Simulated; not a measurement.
The system is CaSi2.

```
Ca Si
1.0
     1.91913    1.10801    5.27851
    -1.91913    1.10801    5.27851
     0.00000   -2.21602    5.27851
Ca Si
1 2
Cartesian
  0.0000 0.0000 0.0000
  0.0000 0.0000 3.1171
  0.0000 0.0000 12.7185
```

The cell is a database's computed one.

Base run:

- Program: an electronic-structure code
- Functional: PBEsol
- Potentials or basis: built-in PAW
- Cutoff: 420 eV (not typed: the program's choice for these potentials)
- k mesh: 8 × 8 × 8
- Occupations: fermi-dirac, width 0.05 eV
- Spin: no spin polarisation

Its results: band gap on the k mesh none (metal or under the smearing width); pressure -1.5 GPa; largest force 0.073 eV/Å.

Problem. The run is repeated on the same cell with these changes: functional from PBEsol to revPBE. What comes out?

Solution. Band gap on the k mesh none (metal or under the smearing width); pressure 1.6 GPa; largest force 0.110 eV/Å.

revPBE binds less tightly than PBEsol, so the same cell stands under more pressure.

Caveats: the PAW data sets come from PBE, with cores solved anew for the run's functional, which leaves a small shift of forces and pressure.

Wall time of the runs with 3 atoms in the input: PBEsol band structure, 2.2 s; revPBE band structure, 2.4 s. They ran on 2 threads of Intel Xeon 6975P-C (Granite Rapids). Each time covers all that its run computed. The hosts were shared, so the times are rough. The program was a development build.
